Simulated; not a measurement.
# NiO2 under changes of volume

One of the cells (15.832 Å³/atom); the others are scaled copies at fixed shape and fractional positions:

```
CELL_PARAMETERS angstrom
1.40213 0.80952 6.97429
-1.40213 0.80952 6.97429
0.00000 -1.61904 6.97429
ATOMIC_POSITIONS crystal
Ni 0.00000 0.00000 0.00000
O 0.37879 0.37879 0.37879
O 0.62121 0.62121 0.62121
```

The cell comes from a database or a generator and needn't be the stable form of this composition.

| Quantity | Value |
| --- | --- |
| Program | unnamed code |
| Functional | PBEsol |
| Potentials or basis | all-electron LAPW, scalar-relativistic |
| Cutoff | 474 eV (chosen from the basis error) |
| Basis error allowed | 0.001 eV/atom |
| k mesh | 11 × 11 × 11 |
| Occupations | fermi-dirac, width 0.05 eV |
| Spin | collinear spin, ferromagnetic start |
| Starting moments | [1.0, 0.0, 0.0] μB |

```tsv
volume (Å³/atom)	energy over the lowest point (meV/atom)	pressure (GPa)	gap on the mesh (eV)	largest force (eV/Å)
14.882	6.18	4.7	1.37	0.388
15.199	0.15	1.5	1.33	0.064
15.516	0.00	-1.3	1.30	0.232
15.832	5.09	-3.8	1.26	0.504
16.149	?	?	?	?
16.466	28.76	-8.0	1.20	0.982
16.782	46.38	-9.8	1.17	1.192
```

Task: What does the run at 16.149 Å³/atom give?

Result: Energy over the lowest point 14.85 meV/atom; pressure -6.0 GPa; gap on the mesh 1.23 eV; largest force 0.753 eV/Å.

Worked out: A Birch-Murnaghan fit of order 3 (a polynomial in V^(-2/3)) to the other rows has its minimum at 15.36 Å³/atom with B0 = V·E''(V) = 135 GPa and B' = 4.5 at fixed shape and positions, which overstates the stiffness. It gives 14.83 meV/atom at 16.149 Å³/atom, against the run's 14.85, and -dE/dV = -6.0 GPa, against -6.0. A straight line through the other rows of the gap, of slope -1.66 eV per unit of ln V, gives 1.23 eV, against the run's 1.23.

Energies are extrapolated to zero smearing.

Caveats: an odd mesh through Γ misses points on the zone boundary, where band edges often lie; the starting moments weren't kept; forces of over 1 eV/Å show positions far from the minimum, so gaps and moduli don't describe the material at rest (some runs).

Timing: 7 timed runs behind this (PBEsol single point; inputs of 3 atoms) took 42 to 53 s of wall time each (median 51 s), on 4 threads of Intel Xeon Platinum 8488C (Sapphire Rapids). Launch command: `dft run input.yaml --threads 4 --pin off --max-ram 12288MiB --backend cpu --events-out ev --progress --plain --runs-dir out`. The hosts were shared with other jobs. The program was a development build.
